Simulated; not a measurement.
A 2-atom cell of CsCl (Pm-3m) from a materials database, relaxed with r2SCAN in a PAW code. It is cubic, Pm-3m (No. 221); a = 4.137 Å in the conventional setting, 35.40 Å³ an atom. Around Cs lie 8 Cl at 3.58 Å; around Cl lie 8 Cs at 3.58 Å.

The axes x, y and z are those of this cell:
```
Cs Cl
1.0
     4.13683    0.00000    0.00000
     0.00000    4.13683    0.00000
     0.00000    0.00000    4.13683
Cs Cl
1 1
Direct
  0.00000 0.00000 0.00000
  0.50000 0.50000 0.50000
```

Unstrained: The PBE gap is direct at Γ: 5.226 eV. With r2SCAN the gap is 5.911 eV and direct, at Γ. HSE06 gives a direct gap of 6.540 eV at Γ. Meshes: PBE 6×6×6, r2SCAN 6×6×6, HSE06 4×4×4. Strains are changes of length per length. After each strain the atoms were relaxed again with r2SCAN within the symmetry that the strain leaves, so tilts or polar shifts that break it weren't tested; points keep the names that they have in the unstrained zone. (Simulation; spin polarisation is off.)

Problem. One strain changed the r2SCAN stress by xx +5.37, yy +5.37, zz +5.37 GPa (compression positive) and the gap by -0.079 eV (PBE), -0.263 eV (r2SCAN), -0.116 eV (HSE06). Which kind of strain was it, and roughly how large?

Solution. Isotropic -5.87 % on every length. The pattern of the stress gives the kind; the size needs the stiffness, so it is an estimate.

Problem. Estimate what uniaxial +5.62 % along x, other directions held does to the gap.

Solution. PBE: the gap goes from 5.226 to 4.882 eV (-0.344 eV); with r2SCAN the top three valence levels at Γ, degenerate before, become 2+1 from the top over 155 meV. r2SCAN: the gap goes from 5.911 to 5.612 eV (-0.299 eV). HSE06: the gap goes from 6.540 to 6.174 eV (-0.366 eV). The r2SCAN energy rises by 11.4 meV an atom.

Problem. One strain changed the r2SCAN stress by xx -1.88, yy -1.88, zz -0.04 GPa (compression positive) and the gap by -0.560 eV (PBE), -0.502 eV (r2SCAN), -0.591 eV (HSE06). Which kind of strain was it, and roughly how large?

Solution. Epitaxial +5.28 % in the xy plane, free normal strain -1.74 %. The pattern of the stress gives the kind; the size needs the stiffness, so it is an estimate.

Problem. One strain changed the r2SCAN stress by xx -1.96, yy -1.96, zz -0.58 GPa (compression positive) and the gap by -0.588 eV (PBE), -0.532 eV (r2SCAN), -0.624 eV (HSE06). Which kind of strain was it, and roughly how large?

Solution. Biaxial +5.48 % in x and y, z held. The pattern of the stress gives the kind; the size needs the stiffness, so it is an estimate.

The runs are scalar-relativistic, without spin-orbit coupling.

The meshes of the hybrids are coarse, so their gaps aren't converged to the digits shown.

The splittings at Γ are without spin-orbit coupling, which regroups them where it is of like size or larger.

Wall time of the runs with 2 atoms in the input: PBE single point (5 runs), 0.49 to 0.84 s each; r2SCAN single point (5 runs), 1.1 to 2 s each; HSE06 single point (5 runs), 9.7 to 15 s each. They ran on 4 threads of Arm Neoverse V2. Launch command: `dft run input.yaml --threads 4 --pin off --max-ram 5529MiB --backend cpu --events-out ev --progress --plain --runs-dir out`. The times give a sense of scale, and aren't a controlled comparison. The hosts were shared, and the program was a development build.
